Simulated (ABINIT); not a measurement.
Input of an ABINIT 10.8.3 (patched build) run:

run.abi

```
# Pseudopotentials
pp_dirpath "./"
pseudos "Yb.GGA_PBE-JTH.xml, S.GGA_PBE-JTH.xml"

# Structure
acell 3*1.0
rprim
     0.0000000000     5.3639876048     5.3639876048
     5.3639876048     0.0000000000     5.3639876048
     5.3639876048     5.3639876048     0.0000000000
ntypat 2
znucl 70 16
natom 2
typat 1 2
chkprim 0
chksymtnons 0
tolsym 1.0e-6
xred
            1/2            1/2            1/2
            0.0            0.0            0.0

# Plane-wave basis
ecut 20.0
pawecutdg 40.0
pawxcdev 0
ecutsm 0.5

# k points
kptopt 1
ngkpt 6 6 6
nshiftk 1
shiftk 0.0 0.0 0.0

# Exchange and correlation
ixc -116133

# Bands and occupations
nband 23
occopt 3
tsmear 0.05 eV

# Spin
nsppol 2
spinat
     0.0000000000     0.0000000000     1.0000000000
     0.0000000000     0.0000000000     0.0000000000

# SCF cycle
nstep 80
tolvrs 1.0e-10

# Output
iomode 3
prteig 0
prtebands 0
prtwf 0
prtden 0

# Relaxation
ionmov 2
optcell 2
ntime 50
tolmxf 2.0e-5
dilatmx 1.08
```

Potentials or basis: JTH PAW PBE v2.0.

Command:

```console
$ abinit run.abi > log 2>&1
```

Q: Estimate the band gap on the k mesh.

A: None (metal or under the smearing width).

Q: Estimate the net moment.

A: 0.00 μB per cell.

Q: Predict the relaxed volume.

A: 20.78 Å³/atom.

Q: What does it give for the space group after relaxing (to 0.05 Å)?

A: Fm-3m (No. 225).

Step by step:
```tsv
step	energy change (eV)	largest force (eV/Å)	pressure (GPa)	volume (Å³)
1	0.0000	0.0000	-5.83	45.74
2	-0.0273	0.0000	-4.94	44.93
3	-0.0821	0.0000	0.90	41.07
4	-0.0834	0.0000	-0.11	41.61
5	-0.0835	0.0000	0.00	41.55
```

Caveat: small starting moments can end in a higher magnetic state in this program; the PAW data sets were made with another functional, which shifts forces and pressure a little; spin-orbit coupling is left out, which moves the levels of the heavy elements; without U or exact exchange the f levels are misplaced, which can close gaps and shift moments and volumes. With open d or f shells a metallic result of PBEsol can be an artefact of self-interaction; +U or a hybrid may open a gap.

Run time: the PBEsol cell relaxation behind this (2 atoms in its input) needed 8 min of wall time on one thread of Intel Xeon 6975P-C (Granite Rapids). The host was shared with other jobs.
